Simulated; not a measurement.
CaNi2 under changes of volume

One of the cells (15.073 Å³/atom); the others are scaled copies at fixed shape and fractional positions:

```xyz
6
Lattice="0.0000 3.5627 3.5627 3.5627 0.0000 3.5627 3.5627 3.5627 0.0000" Properties=species:S:1:pos:R:3 pbc="T T T"
Ni    2.6720    2.6720    0.8907
Ni    2.6720    0.8907    2.6720
Ni    0.8907    2.6720    2.6720
Ni    0.8907    0.8907    0.8907
Ca    5.3440    5.3440    5.3440
Ca    3.5627    3.5627    3.5627
```

The cell is a database's computed one.

| Item | Value |
| --- | --- |
| Program | unnamed code |
| Functional | BLYP |
| Dispersion | D3(BJ) |
| Potentials or basis | built-in PAW |
| Cutoff | 420 eV (not typed: the program's choice for these potentials) |
| k mesh | 7 × 7 × 7 |
| Occupations | fermi-dirac, width 0.05 eV |
| Spin | collinear spin, ferromagnetic start |
| Starting moments | [1.0, 1.0, 1.0, 1.0, 0.0, 0.0] μB |

| volume (Å³/atom) | energy over the lowest point (meV/atom) | pressure (GPa) |
| --- | --- | --- |
| 14.169 | ? | ? |
| 14.470 | 0.00 | 0.0 |
| 14.772 | 2.14 | -2.1 |
| 15.073 | 8.09 | -4.1 |
| 15.375 | 17.43 | -5.8 |
| 15.676 | 29.78 | -7.3 |
| 15.978 | 44.81 | -8.6 |

Task: What does the run at 14.169 Å³/atom give?

Result: Energy over the lowest point 2.13 meV/atom; pressure 2.4 GPa.

Worked out: A Birch-Murnaghan fit of order 3 (a polynomial in V^(-2/3)) to the other rows has its minimum at 14.47 Å³/atom, just outside them, with B0 = V·E''(V) = 110 GPa and B' = 4.7. It gives 2.16 meV/atom at 14.169 Å³/atom, against the run's 2.13, and -dE/dV = 2.4 GPa, against 2.4.

Energies are extrapolated to zero smearing.

Caveats: pairwise dispersion overbinds metals, which lowers pressure and volume; the PAW data sets come from PBE, with cores solved anew for the run's functional, which leaves a small shift of forces and pressure; the starting moments weren't kept.

Time and hardware: 7 timed runs behind this (BLYP+D3(BJ) single point; inputs of 6 atoms) needed 7.2 to 9 s of wall time each (median 7.9 s), on 2 threads of Intel Xeon 6975P-C (Granite Rapids). Launch command: `dft run input.yaml --threads 2 --pin off --max-ram 5120MiB --backend cpu --events-out ev --progress --plain --runs-dir out`. The hosts were shared with other jobs. The program was a development build.
